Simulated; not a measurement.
**GdGa: one run**

One run on GdGa: which state does it reach from this start?

Program: an electronic-structure code. Level of theory: DFT, PBE+U, PAW with the program's default frozen-core files, scalar-relativistic. These are calculated values, not measurements.

1 further run of the same task is left out (set aside as unsound or not needed). Runs told in other sessions of the task aren't counted.

## Step 1: Starting point

The structure is orthorhombic, space group Cmcm (No. 63). The conventional cell has a = 4.254 Å, b = 11.076 Å, c = 4.143 Å, α = 90.00°, β = 90.00°, γ = 90.00°. Around Gd (site symmetry m2m) lie 7 Ga at 3.08 to 3.18 Å. Ga (site symmetry m2m) has 2 Ga at 2.58 Å and 7 Gd at 3.08 to 3.18 Å in its first shell of neighbours.

As a file:

```
Gd Ga
1.0
     2.12719   -5.53810    0.00000
     2.12719    5.53810    0.00000
     0.00000    0.00000    4.14298
Gd Ga
2 2
Direct
  0.64407 0.35593 0.75000
  0.35593 0.64407 0.25000
  0.93033 0.06967 0.75000
  0.06967 0.93033 0.25000
```

## Step 2: Calculation

The input, input.yaml:

```yaml
crystal:
  lattice:
    - [2.1271917165, -5.5380995285, 0.0]
    - [2.1271917165, 5.5380995285, 0.0]
    - [0.0, 0.0, 4.14298222]
  atoms:
    - { symbol: Gd, position: [0.64406981, 0.35593019, 0.75], spin: 7.0 }
    - { symbol: Gd, position: [0.35593019, 0.64406981, 0.25], spin: -7.0 }
    - { symbol: Ga, position: [0.93033379, 0.06966621, 0.75] }
    - { symbol: Ga, position: [0.06966621, 0.93033379, 0.25] }
magnetization:
  spin_polarized: true
kpoints:
  mp_grid: { grid: [6, 6, 6] }
scf:
  occupations: { method: fermi_dirac, width: 0.05 }
hamiltonian:
  xc: pbe
  pseudopotentials: { kind: paw }
  hubbard: { sites: [{ species: Gd, l: f, u_eff: 4 }] }
output:
  forces: true
  stress: true
  eigenvalues: true
  hubbard: { sites: [{ species: Gd, l: f }] }
  populations: true
  dos: { projected: true, de: 0.1, e_range: [-10, 8] }
```

On the command line:

```
> dft run input.yaml --threads 2 --pin off --max-ram 6144MiB --backend cpu --events-out ev --progress --plain --runs-dir out
```

What it wrote:

```text
Gd: projections on atomic orbitals take those of the free atom [Kr 4d10] 4f7 5s2 5p6 5d1 6s2, of charge +0.00 (hamiltonian.pseudopotentials.projection_atoms); the dataset's partial waves leave at most 2.5e-4 of an orbital's norm unspanned inside its sphere
Ga: projections on atomic orbitals take those of the free atom [Ar] 3d10 4s2 4p1, of charge +0.00 (hamiltonian.pseudopotentials.projection_atoms); the dataset's partial waves leave at most 1.1e-6 of an orbital's norm unspanned inside its sphere
Engine: dft
Pseudopotentials: kind: paw
Pseudopotential: Gd, paw, valence charge 18, recommended cutoff 420 eV (normal)
Pseudopotential: Ga, paw, valence charge 13, recommended cutoff 420 eV (normal)
Functional definition: PBE
  parameter kappa = 0.804
  parameter beta = 0.06672455060314922
  exchange = pbe_x(kappa = kappa, mu = beta*pi^2/3)
  correlation = pbe_c(beta = beta)
Crystal: 4 atoms, lattice volume = 97.614 Å³
Basis set: ecut = 420 eV, 1857 PW (Γ), exchange–correlation on 80×80×60 points (8 copies of the dense FFT grid, shifted against one another)
Bands: 46, of which v1, the nominal top of the filled ones, is band 31 counted from 1 (30 counted from 0)
Symmetry: 4 space group operations
Space group: Amm2 (ITA 38), of the structure as read, at distance tolerance 4.6e-5 Å
Magnetic group: BNS 63.460 (UNI 558), of the structure as read, at distance tolerance 4.6e-5 Å
k-points: 52 of 216 (time reversal used)
Non-local potential: Gd, projectors of the file, l = 0: 3, l = 1: 2, l = 2: 2, l = 3: 3
Non-local potential: Ga, projectors of the file, l = 0: 2, l = 1: 2, l = 2: 3, l = 3: 1
PAW form: soft (Blöchl's): semilocal exchange-correlation on the pseudo side does not see the compensation charge
PAW one-centre angular grid: Gd, 590 points (default); XC on 64 Gauss nodes
PAW one-centre angular grid: Ga, 590 points (default); XC on 64 Gauss nodes
Initial density: superposition of atomic densities (chi_scale 0.1, normalization cell)
Starting moments: Σ|m| = 14 μB on 2 of 4 sites
Starting magnetic order: antiferromagnet; an inversion exchanges its spin sublattices: spin-degenerate at every k-point
Initial wavefunctions: pseudopotential atomic-orbital guess
Functional: x = pbe(κ = 0.804, μ = 0.2195149727645171), c = pbe(β = 0.06672455060314922)
SCF iter   1: F=—  HF=-26231.410883 eV  |F-HF|=—  |Δ(HF+E_count)|=         —  Δρ=3.32e-2 (↑3.32e-2 ↓3.32e-2)  dr2=3.22e0  dr2_m=5.30e-1  M=-0.000 μB ∫|m|=14.250 μB  β_m=0.30  ethr=3.10e-3  ⟨swp⟩=5.5  Hψ=16312  notcnv=0  defer=233
Mixer restart at iter 1: flushing history
preconditioner: auto → Kerker (q_TF=auto, 2.530 Å⁻¹)  [metal: Δε(μ)=0.022 eV  Ē_g=13.585 eV  σ=0.050 eV  W_gap=0.11  n_scr=26 (ndim 8)  ℏωp=28.6 eV  f_vac=0.000  D(μ)=2.48/eV (n_scr^D=12)]
spin=Collinear: Kerker preconditioning applied to the charge; magnetization (m = ρ↑ − ρ↓) channel mixes plain (no charge-response kernel on spin).
SCF iter   2: F=—  HF=-26231.914552 eV  |F-HF|=—  |Δ(HF+E_count)|=   5.04e-1  Δρ=2.67e-2 (↑2.67e-2 ↓2.67e-2)  dr2=2.05e0  dr2_m=3.77e-1  M=-0.000 μB ∫|m|=14.343 μB  β_m=0.51  ethr=3.10e-3  ⟨swp⟩=3.0  Hψ=7473  notcnv=0  defer=166
SCF iter   3: F=—  HF=-26232.747125 eV  |F-HF|=—  |Δ(HF+E_count)|=   8.33e-1  Δρ=7.83e-3 (↑7.83e-3 ↓7.83e-3)  dr2=3.07e-1  dr2_m=4.62e-3  M=-0.000 μB ∫|m|=14.569 μB  β_m=0.53  ethr=3.10e-3  ⟨swp⟩=3.4  Hψ=8710  notcnv=0  defer=166
SCF iter   4: F=—  HF=-26232.624088 eV  |F-HF|=—  |Δ(HF+E_count)|=   1.23e-1  Δρ=3.18e-3 (↑3.18e-3 ↓3.18e-3)  dr2=9.70e-3  dr2_m=5.46e-3  M=-0.000 μB ∫|m|=14.635 μB  β_m=0.76  ethr=4.95e-4  ⟨swp⟩=3.0  Hψ=11476  notcnv=0  defer=550
SCF iter   5: F=—  HF=-26232.660709 eV  |F-HF|=—  |Δ(HF+E_count)|=   3.66e-2  Δρ=1.76e-3 (↑1.76e-3 ↓1.76e-3)  dr2=1.18e-2  dr2_m=1.37e-3  M=-0.000 μB ∫|m|=14.634 μB  β_m=0.72  ethr=1.56e-5  ⟨swp⟩=3.0  Hψ=10048  notcnv=0  defer=530
SCF iter   6: F=—  HF=-26232.660650 eV  |F-HF|=—  |Δ(HF+E_count)|=   5.89e-5  Δρ=5.00e-4 (↑4.99e-4 ↓5.00e-4)  dr2=8.74e-4  dr2_m=1.27e-4  M=-0.000 μB ∫|m|=14.653 μB  β_m=0.82  ethr=1.56e-5  ⟨swp⟩=2.0  Hψ=8928  notcnv=0  defer=530
SCF iter   7: F=—  HF=-26232.661132 eV  |F-HF|=—  |Δ(HF+E_count)|=   4.81e-4  Δρ=2.28e-4 (↑2.28e-4 ↓2.28e-4)  dr2=2.44e-4  dr2_m=4.46e-6  M=-0.000 μB ∫|m|=14.665 μB  β_m=0.71  ethr=1.41e-6  ⟨swp⟩=2.0  Hψ=8974  notcnv=0  defer=530
SCF iter   8: F=—  HF=-26232.661074 eV  |F-HF|=—  |Δ(HF+E_count)|=   5.73e-5  Δρ=6.26e-5 (↑6.26e-5 ↓6.26e-5)  dr2=1.85e-5  dr2_m=4.00e-7  M=-0.000 μB ∫|m|=14.664 μB  β_m=0.86  ethr=3.93e-7  ⟨swp⟩=2.0  Hψ=8186  notcnv=0  defer=522
SCF iter   9: F=—  HF=-26232.661073 eV  |F-HF|=—  |Δ(HF+E_count)|=   1.23e-6  Δρ=2.25e-5 (↑2.25e-5 ↓2.25e-5)  dr2=2.59e-6  dr2_m=1.29e-7  M=-0.000 μB ∫|m|=14.665 μB  β_m=0.92  ethr=2.99e-8  ⟨swp⟩=2.0  Hψ=8176  notcnv=0  defer=516
SCF iter  10: F=—  HF=-26232.661074 eV  |F-HF|=—  |Δ(HF+E_count)|=   6.21e-7  Δρ=5.42e-6 (↑5.42e-6 ↓5.39e-6)  dr2=6.39e-8  dr2_m=1.53e-8  M=-0.000 μB ∫|m|=14.665 μB  β_m=0.96  ethr=4.18e-9  ⟨swp⟩=2.0  Hψ=6192  notcnv=0  defer=516
SCF iter  11: F=-26232.661074 eV  HF=-26232.661074 eV  |F-HF|=2.39e-8  |Δ(HF+E_count)|=   2.12e-7  Δρ=2.30e-6 (↑2.30e-6 ↓2.29e-6)  dr2=1.80e-9  dr2_m=4.27e-9  M=-0.000 μB ∫|m|=14.665 μB  ethr=1.03e-10  ⟨swp⟩=10.8  Hψ=24816  notcnv=0
SCF 1 converged in 11 iterations: F = -26232.661074 eV  dr2 = 1.80e-9
WARN: an SCF from ferromagnetic starting moments (-7.00, -7.00, 0.00, 0.00 Bohr magnetons, atom by atom) was not made, by what the run has read of turns of its moments that order reads lower: the deck asks for what bars it, or types moments that do (magnetization.spin_polarized, in the input reference, names some of the keys), or the run goes by scf.lower_state_search: light, the default, which as a rule tries one only behind a close that has lost an order of both signs, or on which an open d or half-filled 4f shell of a PAW file has lost a moment that was set nearer to Hund's than to what is left; or, under a Hubbard U, one that names an f shell that the input leaves bare beside given moments, or a larger moment for a shell of low spin that is given one. standard, with a start from the atoms, tries one behind each close (in a relaxation, ahead of its steps or at their end). To set out from that order, type those moments (crystal.atoms[].spin; where shells were raised to Hund's moment, beside crystal.symmetry.detect: false) under scf.lower_state_search: light. The bands of the close that named these starting moments, or of the one ahead of a search that led to it (under cold or Methfessel-Paxton smearing those of the Gaussian ahead of it) read a cost of -38.20 meV for the turn to them, carried on from a small turn
SCF converged after 11 iterations
Magnetization: -0.0000 μB (31.0000 up, 31.0000 down)
Absolute magnetization: 14.6675 μB (∫|ρ↑−ρ↓|, with the PAW one-centre terms)
Spin contamination: 7.1031 ħ² per cell (⟨S²⟩ above its minimum at these occupations)
Per-site moments (μB) at R_I (Å): [(7.128396248126341, 1.271087529339972), (-7.128400188288566, 1.271087529339972), (-0.00314200424445461, 1.065557755389012), (0.0031420128701617, 1.065557755389012)]
Free energy (F): -26232.661074 eV
Harris-Foulkes:  -26232.661074 eV  (|F-HF|=2.39e-8)
Internal energy: -26232.624918 eV  (E = F + TS)
E sigma→0 (E₀):  -26232.642996 eV
Entropy (-TS):   -0.036156 eV (-9.039 meV/atom)
Fermi energy:    11.788545 eV
--- Per-component energies (eV) ---
  E_band       = -110.137781
  E_kinetic    = 1041.878549
  E_local      = -7762.225316  (includes V_loc(G=0)·N_el)
  E_nonlocal   = 1413.039387
  E_hartree    = 3432.626210
  E_xc         = -608.679952
  E_vxc        = -626.778747  (∫ρ·V_xc dr)
  E_hubbard    = 0.110331  (on-site DFT+U / exact-exchange correction)
  E_vhub       = -27.856014  (the Hubbard potential's part of the band-sum identity)
  E_paw        = -16865.782490  (= ΣΔE_a)
  E_vpaw       = -1013.448853  (= ΣTr[D̂ρ^β])
  E_aug_tail   = -0.000243  (compensation charges beyond the density's cutoff)
  E_ewald      = -6883.591394
  E_smearing   = -0.036156  (= −TS)
  E_closure    = 0.000000  (closes the sum)
  Σ components = -26232.661074   (vs F -26232.661074, Δ=0.00e0)
--- Forces (eV/Å), atoms counted from 1 ---
  atom   1  Gd     0.00000000     0.10297587     0.00000000
  atom   2  Gd    -0.00000000    -0.10297711     0.00000000
  atom   3  Ga    -0.00000000     0.24721043     0.00000000
  atom   4  Ga     0.00000000    -0.24720870     0.00000000
  max |Σ_I F_I| component: 4.86e-7 eV/Å
--- Stress (GPa, compression-positive) ---
        1.767053       0.000000       0.000000
        0.000000       0.980002       0.000000
        0.000000       0.000000       0.955214
  P = ⅓ Tr σ = 1.2341 GPa (12.341 kbar)
--- Band table (eV; the first three rows and the last of 104) ---
  k-point 0 ↑: bands = ["-33.4571", "-30.3174", "-10.8471", "-10.8048", "-10.7561", "-8.5312", "-8.4895", "-8.4211", "-2.3997", "-2.3149", "-2.2813", "-2.2725", "-2.1956", "-2.1067", "-2.0992", "-2.0779", "-2.0642", "-1.9968", "3.4173", "4.8334", "4.8409", "4.8444", "4.8474", "4.8483", "4.8515", "4.8587", "7.4357", "10.4473", "11.2403", "11.4112", "11.8136", "12.8226", "13.4815", "13.5254", "13.9872", "14.0574", "14.0845", "14.0934", "14.1146", "14.2977", "14.4217", "14.5444", "15.3101", "15.6201", "16.0292", "16.2742"]
  k-point 1 ↑: bands = ["-33.4564", "-30.3164", "-10.8423", "-10.8027", "-10.7814", "-8.5312", "-8.4876", "-8.4574", "-2.4057", "-2.2847", "-2.2777", "-2.2644", "-2.2069", "-2.1065", "-2.0902", "-2.0902", "-2.0754", "-1.9935", "3.6910", "4.8324", "4.8403", "4.8447", "4.8473", "4.8498", "4.8553", "4.8568", "7.5272", "10.1692", "10.6686", "11.2771", "12.1307", "12.5200", "12.8092", "13.5512", "14.0005", "14.0577", "14.0851", "14.1161", "14.1533", "14.2347", "14.4005", "14.9625", "15.4993", "15.5370", "15.6695", "17.3040"]
  k-point 2 ↑: bands = ["-33.4548", "-30.3143", "-10.8334", "-10.8306", "-10.7985", "-8.5336", "-8.5262", "-8.4837", "-2.3921", "-2.3055", "-2.2485", "-2.2235", "-2.2125", "-2.1313", "-2.1015", "-2.0820", "-2.0648", "-2.0060", "4.4415", "4.8213", "4.8385", "4.8411", "4.8484", "4.8498", "4.8661", "4.9020", "7.0692", "9.5363", "11.1140", "11.1605", "11.5450", "11.8707", "12.0566", "13.9119", "13.9903", "14.0665", "14.0965", "14.1348", "14.1554", "14.1898", "14.7511", "15.5888", "15.6477", "15.8364", "16.0554", "17.0135"]
  k-point 51 ↓: bands = ["-33.4540", "-30.3132", "-10.8651", "-10.8410", "-10.7964", "-8.5486", "-8.5234", "-8.4814", "-2.3503", "-2.3484", "-2.2441", "-2.2365", "-2.1638", "-2.1621", "-2.0891", "-2.0869", "-2.0367", "-2.0345", "4.8007", "4.8222", "4.8375", "4.8379", "4.8436", "4.8441", "4.8719", "6.0411", "6.0878", "9.1778", "9.2862", "11.6860", "12.1418", "12.3246", "12.8261", "13.5056", "13.7585", "14.0808", "14.1361", "14.1663", "14.1682", "14.2098", "14.4002", "14.4597", "15.0237", "15.0686", "15.6896", "16.7021"]
Occupation matrices written to <dir>
--- Löwdin populations: 4 sites ---
  site symbol       q [e]    m [muB]
     0     Gd     17.4381     7.3184
     1     Gd     17.4381    -7.3184
     2     Ga     13.5300    -0.0149
     3     Ga     13.5300     0.0149
  spilling = 0.001030 (of n_electrons = 62.000000)
--- Occupation matrices: 2 shells (run DFT+U table (all-electron-ortho-atomic); ε = 1.68e-4) ---
  Gd0 f_4F: site group C2v (mm2)
  Gd0 f_4F up     Tr n = 6.9957  λ = 0.999 0.999 0.999 0.999 0.999 1.000 1.000  [7× z3 0.14 A1(0.29)]
  Gd0 f_4F dn     Tr n = 0.0234  λ = 0.002 0.002 0.003 0.003 0.004 0.004 0.006  [z3 0.77 B1(1.00) | yz2 0.63 A1(1.00) | 2× xyz 0.50 A2(0.50) | 2× z(x2-y2) 0.38 A1(0.50) | xz2 0.58 B2(1.00)]
  Gd1 f_4F: site group C2v (mm2)
  Gd1 f_4F up     Tr n = 0.0234  λ = 0.002 0.002 0.003 0.003 0.004 0.004 0.006  [z3 0.77 B1(1.00) | yz2 0.63 A1(1.00) | 2× xyz 0.50 A2(0.50) | 2× z(x2-y2) 0.38 A1(0.50) | xz2 0.58 B2(1.00)]
  Gd1 f_4F dn     Tr n = 6.9957  λ = 0.999 0.999 0.999 0.999 0.999 1.000 1.000  [7× z3 0.14 A1(0.29)]
  Tr n, λ and their labels are of the run-group-symmetrised matrices; stabiliser: 8 of 16 elements of G0×{1,Θ} (closed), max defect 1.7e-7 at τ = 3.6e-5
```

Caution: the run may have ended on a state that is not the lowest.

Run time: 38 s. Hardware: 2 threads of Arm Neoverse V2, shared host; peak memory 0.73 GiB.

## Step 3: Outcome

```
    quantity                 value
 free energy        -26232.6611 eV
  net moment      0.00 μB per cell
site moments  Gd -7.13 to +7.13 μB
    pressure               1.2 GPa
```

What this shows: The numbers hold for the state reached from this start. It is not shown to be the ground state.
